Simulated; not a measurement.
## CaH8Cl2O4 — Cl-37 nuclear quadrupole resonance

Cell: a Materials Project structure (computed, not necessarily an observed phase).

Space group P2_1/c (No. 14); a = 6.0895, b = 7.7941, c = 8.9387 Å, β = 109.93°.

```csv
site,Wyckoff,site symmetry,x,y,z
Ca,2a,-1,0.0000,0.5000,0.5000
H3,4e,1,0.1097,0.4399,0.1946
H7,4e,1,0.9038,0.5716,0.1479
H11,4e,1,0.5811,0.2716,0.4695
H15,4e,1,0.4177,0.7984,0.2030
Cl,4e,1,0.7017,0.7840,0.4340
O23,4e,1,0.0068,0.5048,0.2387
O27,4e,1,0.6820,0.3088,0.4097
```

One atom of each set is listed.

Level of theory: DFT, PBE, plane waves and PAW, scalar-relativistic, 420 eV cutoff, Γ-centred 4×3×3 k-points, Fermi–Dirac smearing 0.02 eV.

Cl-37: I = 3/2, Q = -63.93 mb (year-2017 value). Static lattice, zero field.

(1) Predict the zero-field Cl-37 lines of each site.

(2) And for Cl-35 (I = 3/2, Q = -81.12 mb) on Cl?

## Answers

(1) For I = 3/2 there is one line, ν = (|C_Q|/2)(1 + η²/3)^½.

| site | atoms | V_zz (10²¹ V/m²) | C_Q (MHz) | η | line frequencies (MHz) |
| --- | --- | --- | --- | --- | --- |
| Cl | 4 | -1.62 | 2.50 | 0.22 | 1.26 |

(2) C_Q scales with Q to 3.18 MHz, with lines at 1.60 MHz.

Hardware: 1 thread of Arm Neoverse V1 (aarch64; 8 cores open to the job, memory cap 2.5 GiB, no GPU), a shared host with a load of 0.4 a core. Wall time 47 s, CPU time 47 s, peak memory 0.79 GiB.
